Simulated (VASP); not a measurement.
# WO3 (P4/nmm) in VASP: a series of runs

One crystal, WO3, is run at these levels: PBEsol; tasks: electric field gradients, core levels, phonons.

Everything below comes from runs of VASP 6.6.1. Logs are shortened: lines on timing, memory, paths and dates and some standing lists are left out, and cuts for length are marked.

## 1. The crystal as given

The structure is tetragonal, space group P4/nmm (No. 129). The conventional cell has a = 5.303 Å, b = 5.303 Å, c = 3.935 Å, α = 90.00°, β = 90.00°, γ = 90.00°. W (site symmetry 4mm) has 5 O at 1.73 to 1.89 Å as nearest neighbours. O (site symmetry 4mm) is surrounded by 1 W at 1.73 Å. O (site symmetry 2/m) has 2 W at 1.89 Å as nearest neighbours.

## 2. Electric field gradients, PBEsol

The input, INCAR:

```
SYSTEM = WO3
PREC     = Accurate       ! precision mode
ENCUT    = 520            ! plane-wave cutoff, eV
EDIFF    = 1E-8           ! SCF threshold, eV
ISMEAR   = 0              ! smearing method
SIGMA    = 0.02           ! smearing width, eV
LREAL    = .FALSE.        ! projectors in reciprocal space
LASPH    = .TRUE.         ! aspherical terms in the spheres
NELM     = 60             ! most SCF steps
ALGO     = Normal         ! electronic algorithm
ISIF     = 2              ! what is computed and relaxed
LWAVE    = .FALSE.        ! write WAVECAR
LCHARG   = .FALSE.        ! write CHGCAR
GGA      = PS             ! functional
LEFG     = .TRUE.
```

The input, KPOINTS:

```
Automatic mesh
0
G
  4 4 5
  0 0 0
```

The input, POSCAR:

```
WO3
1.0
    5.3031000000      0.0000000000      0.0000000000
    0.0000000000      5.3031000000      0.0000000000
    0.0000000000      0.0000000000      3.9348000000
W O
2 6
Direct
    0.0000000000      0.5000000000      0.0664000000
    0.5000000000      0.0000000000      0.9336000000
    0.0000000000      0.5000000000      0.5060000000
    0.5000000000      0.0000000000      0.4940000000
    0.2500000000      0.2500000000      0.0000000000
    0.7500000000      0.2500000000      0.0000000000
    0.7500000000      0.7500000000      0.0000000000
    0.2500000000      0.7500000000      0.0000000000
```

Potentials or basis: VASP PAW PBE potentials, release 64 (W_sv, O).

Started as:

```console
cat potpaw_PBE.64/W_sv/POTCAR potpaw_PBE.64/O/POTCAR > POTCAR
mpirun -np 1 vasp_std > vasp.out
```

OUTCAR:

```text
SYSTEM = WO3
   PREC = Accurate
   ENCUT = 520
   EDIFF = 1E-8
   ISMEAR = 0
   LREAL = .FALSE.
   LASPH = .TRUE.
   NELM = 60
   ISIF = 2
   GGA = PS

 ion  position               nearest neighbor table
   1  0.000  0.500  0.066-   3 1.73   5 1.89   6 1.89   7 1.89   8 1.89   3 2.21
   2  0.500  0.000  0.934-   4 1.73   5 1.89   6 1.89   7 1.89   8 1.89   4 2.21
   3  0.000  0.500  0.506-   1 1.73   1 2.21
   4  0.500  0.000  0.494-   2 1.73   2 2.21
   5  0.250  0.250  0.000-   1 1.89   2 1.89
   6  0.750  0.250  0.000-   1 1.89   2 1.89
   7  0.750  0.750  0.000-   1 1.89   2 1.89
   8  0.250  0.750  0.000-   1 1.89   2 1.89

  LATTYP: Found a simple tetragonal cell.
 ALAT       =     5.3031000000
 C/A-ratio  =     0.7419811054

  Lattice vectors:

 A1 = (   5.3031000000,   0.0000000000,   0.0000000000)
 A2 = (   0.0000000000,   5.3031000000,   0.0000000000)
 A3 = (   0.0000000000,   0.0000000000,   3.9348000000)

Analysis of symmetry for initial positions (statically):
=====================================================================
 Subroutine PRICEL returns:
 Original cell was already a primitive cell.

 Routine SETGRP: Setting up the symmetry group for a
 simple tetragonal supercell.

 Subroutine GETGRP returns: Found 16 space group operations
 (whereof  8 operations were pure point group operations)
 out of a pool of 16 trial point group operations.

The static configuration has the point symmetry D_2d.
 The point group associated with its full space group is D_4h.

Analysis of symmetry for dynamics (positions and initial velocities):
=====================================================================
 Subroutine PRICEL returns:
 Original cell was already a primitive cell.

 Routine SETGRP: Setting up the symmetry group for a
 simple tetragonal supercell.

 Subroutine GETGRP returns: Found 16 space group operations
 (whereof  8 operations were pure point group operations)
 out of a pool of 16 trial point group operations.

The dynamic configuration has the point symmetry D_2d.
[... 898 lines left out ...]
     38       7.2281      0.00000

------------------------ aborting loop because EDIFF is reached ----------------------------------------

  FORCE on cell =-STRESS in cart. coord.  units (eV):
  Direction    XX          YY          ZZ          XY          YZ          ZX
  --------------------------------------------------------------------------------------
  -------------------------------------------------------------------------------------
  Total        2.1778976      2.1778976      5.1738228      0.0000000      0.0000000     -0.0000000
  in kB       31.5330323     31.5330323     74.9100073      0.0000000      0.0000000     -0.0000000
  external PRESSURE =      45.9920239 kB  Pullay stress =       0.0000000 kB

 VOLUME and BASIS-vectors are now :
 -----------------------------------------------------------------------------
  energy-cutoff  :      520.00
  volume of cell :      110.66
      direct lattice vectors                 reciprocal lattice vectors
     5.303100000  0.000000000  0.000000000     0.188568950  0.000000000  0.000000000
     0.000000000  5.303100000  0.000000000     0.000000000  0.188568950  0.000000000
     0.000000000  0.000000000  3.934800000     0.000000000  0.000000000  0.254142523

 POSITION                                       TOTAL-FORCE (eV/Angst)
 -----------------------------------------------------------------------------------
      0.00000      2.65155      0.26127         0.000000      0.000000     -1.166195
      2.65155      0.00000      3.67353         0.000000      0.000000      1.166195
      0.00000      2.65155      1.99101         0.000000      0.000000      1.401799
      2.65155      0.00000      1.94379         0.000000      0.000000     -1.401799
      1.32577      1.32577      0.00000         0.000000      0.000000     -0.000000
      3.97732      1.32577      0.00000         0.000000     -0.000000     -0.000000
      3.97732      3.97732      0.00000        -0.000000      0.000000     -0.000000
      1.32577      3.97732      0.00000         0.000000     -0.000000     -0.000000
 -----------------------------------------------------------------------------------
    total drift:                               -0.000000      0.000000     -0.000000

  FREE ENERGIE OF THE ION-ELECTRON SYSTEM (eV)
  ---------------------------------------------------
  free  energy   TOTEN  =       -76.0253260235 eV

  energy  without entropy=      -76.0253260235  energy(sigma->0) =      -76.02532602

 Electric field gradients (V/A^2)
---------------------------------------------------------------------
 ion       V_xx      V_yy      V_zz      V_xy      V_xz      V_yz
---------------------------------------------------------------------
   1     -97.422   -97.422   194.844    -0.000     0.000    -0.000
   2     -97.422   -97.422   194.844     0.000    -0.000     0.000
   3      -4.526    -4.526     9.053     0.000    -0.000    -0.000
   4      -4.526    -4.526     9.053    -0.000    -0.000     0.000
   5      14.514    14.514   -29.029   -27.441     5.007    -5.007
   6      14.514    14.514   -29.029    27.441    -5.007    -5.007
   7      14.514    14.514   -29.029   -27.441    -5.007     5.007
   8      14.514    14.514   -29.029    27.441     5.007     5.007
---------------------------------------------------------------------

 Electric field gradients after diagonalization (V/A^2)
 (convention: |V_zz| > |V_xx| > |V_yy|)
----------------------------------------------------------------------
 ion       V_xx      V_yy      V_zz     asymmetry (V_yy - V_xx)/ V_zz
----------------------------------------------------------------------
   1     -97.422   -97.422   194.844       0.000
   2     -97.422   -97.422   194.844       0.000
   3      -4.526    -4.526     9.053       0.000
   4      -4.526    -4.526     9.053       0.000
   5     -29.728   -12.927    42.655       0.394
   6     -29.728   -12.927    42.655       0.394
   7     -29.728   -12.927    42.655       0.394
   8     -29.728   -12.927    42.655       0.394
----------------------------------------------------------------------

           NMR quadrupolar parameters

 Cq : quadrupolar parameter    Cq=e*Q*V_zz/h
 eta: asymmetry parameters     (V_yy - V_xx)/ V_zz
 Q  : nuclear electric quadrupole moment in mb (millibarn)
----------------------------------------------------------------------
 ion       Cq(MHz)       eta       Q (mb)
----------------------------------------------------------------------
   1       0.471       0.000       1.000
   2       0.471       0.000       1.000
   3       0.022       0.000       1.000
   4       0.022       0.000       1.000
   5       0.103       0.394       1.000
   6       0.103       0.394       1.000
   7       0.103       0.394       1.000
   8       0.103       0.394       1.000
----------------------------------------------------------------------
```

OSZICAR:

```text
N       E                     dE             d eps       ncg     rms          rms(c)
DAV:   1     0.713358997503E+03    0.71336E+03   -0.37565E+04  1456   0.174E+03
DAV:   2    -0.389621981328E+02   -0.75232E+03   -0.72866E+03  1646   0.503E+02
DAV:   3    -0.914158771250E+02   -0.52454E+02   -0.51992E+02  1574   0.139E+02
DAV:   4    -0.925221556670E+02   -0.11063E+01   -0.11032E+01  1584   0.216E+01
DAV:   5    -0.925460783867E+02   -0.23923E-01   -0.23918E-01  1516   0.309E+00    0.730E+01
DAV:   6    -0.769535650892E+02    0.15593E+02   -0.82083E+01  1596   0.610E+01    0.191E+01
DAV:   7    -0.763745664624E+02    0.57900E+00   -0.87848E+00  1476   0.191E+01    0.174E+01
DAV:   8    -0.760602712570E+02    0.31430E+00   -0.15218E+00  1620   0.100E+01    0.315E+00
DAV:   9    -0.760247453025E+02    0.35526E-01   -0.13374E-01  1594   0.290E+00    0.480E-01
DAV:  10    -0.760252096214E+02   -0.46432E-03   -0.15736E-02  1664   0.962E-01    0.545E-01
DAV:  11    -0.760251511380E+02    0.58483E-04   -0.28232E-03  1540   0.428E-01    0.603E-02
DAV:  12    -0.760253068964E+02   -0.15576E-03   -0.23160E-04  1578   0.961E-02    0.137E-02
DAV:  13    -0.760253236321E+02   -0.16736E-04   -0.23720E-05  1604   0.317E-02    0.766E-03
DAV:  14    -0.760253261277E+02   -0.24956E-05   -0.42453E-06  1518   0.131E-02    0.237E-03
DAV:  15    -0.760253260007E+02    0.12702E-06   -0.48001E-07  1664   0.429E-03    0.106E-03
DAV:  16    -0.760253260183E+02   -0.17619E-07   -0.54044E-08  1388   0.149E-03    0.297E-04
DAV:  17    -0.760253260235E+02   -0.51932E-08   -0.68588E-09   928   0.643E-04
   1 F= -.76025326E+02 E0= -.76025326E+02  d E =-.114292E-70
```

Run time: 57 s. Hardware: 1 thread of Intel Xeon 6975P-C (Granite Rapids), shared host; peak memory 0.24 GiB.

What came out:

```yaml
Free_energy: -76.0253 eV
Pressure: 4.6 GPa
Largest_force: 1.402 eV/Å
Band_gap_on_the_k_mesh: 0.54 eV, indirect (least direct gap 0.54 eV)
```

Forces on the atoms (eV/Å):
```
W    0.000  0.000 -1.166
W    0.000  0.000  1.166
O    0.000  0.000  1.402
O    0.000  0.000 -1.402
O    0.000  0.000  0.000
O    0.000  0.000  0.000
O    0.000  0.000  0.000
O    0.000  0.000  0.000
```

Electric field gradients, principal values (V/Å²):
| atom | Vxx | Vyy | Vzz |
| --- | --- | --- | --- |
| 1 W | -97.422 | -97.422 | 194.844 |
| 2 W | -97.422 | -97.422 | 194.844 |
| 3 O | -4.526 | -4.526 | 9.053 |
| 4 O | -4.526 | -4.526 | 9.053 |
| 5 O | -12.927 | -29.728 | 42.655 |
| 6 O | -12.927 | -29.728 | 42.655 |
| 7 O | -12.927 | -29.728 | 42.655 |
| 8 O | -12.927 | -29.728 | 42.655 |

Caveat: the PAW data sets were made with another functional, which shifts forces and pressure a little; spin-orbit coupling is left out, which moves the levels of the heavy elements; an odd mesh through Γ misses points on the zone boundary, where band edges often lie; the cell was measured hot, at 1200 K.

[end of part 1 of 3]
